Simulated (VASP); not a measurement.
Input of a VASP 6.6.1 run:

File INCAR:

```
  ADDGRID = F
  ALGO = Normal
  EDIFF = 1E-8
  ENCUT = 900
  GGA = PE
  ISIF = 2
  ISMEAR = 0
  ISPIN = 2
  LASPH = T
  LCHARG = F
  LMAXMIX = 4
  LORBIT = 11
  LREAL = F
  LWAVE = F
  MAGMOM = 4 0 0 0 0
  NELM = 100
  PREC = Accurate
  SIGMA = 0.02
```

Contents of KPOINTS:

```
k-points
0
Gamma
  8 8 5
```

Contents of POSCAR:

```
MnH2O2
1.0
    3.2500000000      0.0000000000      0.0000000000
   -1.6250000000      2.8145825623      0.0000000000
    0.0000000000      0.0000000000      4.4800000000
Mn O H
1 2 2
Direct
    0.0000000000      0.0000000000      0.0000000000
    0.6666666667      0.3333333333      0.7740000000
    0.3333333333      0.6666666667      0.2260000000
    0.6666666667      0.3333333333      0.5540000000
    0.3333333333      0.6666666667      0.4460000000
```

Potentials or basis: VASP PAW PBE potentials, release 64 (Mn_pv, O, H).

Run with:

```bash
$ cat potpaw_PBE.64/Mn_pv/POTCAR potpaw_PBE.64/O/POTCAR potpaw_PBE.64/H/POTCAR > POTCAR
$ mpirun -np 1 vasp_std > vasp.out
```

**Question.** Predict the net moment.

**Answer.** 5.00 μB per cell.

**Question.** What does it give for the pressure?

**Answer.** 11.4 GPa.

Forces in eV/Å, atoms in the order of the input:
```
Mn   0.000  0.000  0.000
O    0.000  0.000 -1.278
O    0.000  0.000  1.278
H    0.000  0.000  0.397
H    0.000  0.000 -0.397
```

Caveat: a cell with one magnetic atom can't hold antiferromagnetic order, which such compounds often take; forces of over 1 eV/Å show positions far from the minimum, so gaps and moduli don't describe the material at rest.

The PBE single point behind this (5 atoms in its input) took 1.9 min of wall time on one MPI rank of Intel Xeon 6975P-C (Granite Rapids). The host was shared with other jobs, which can slow a run.
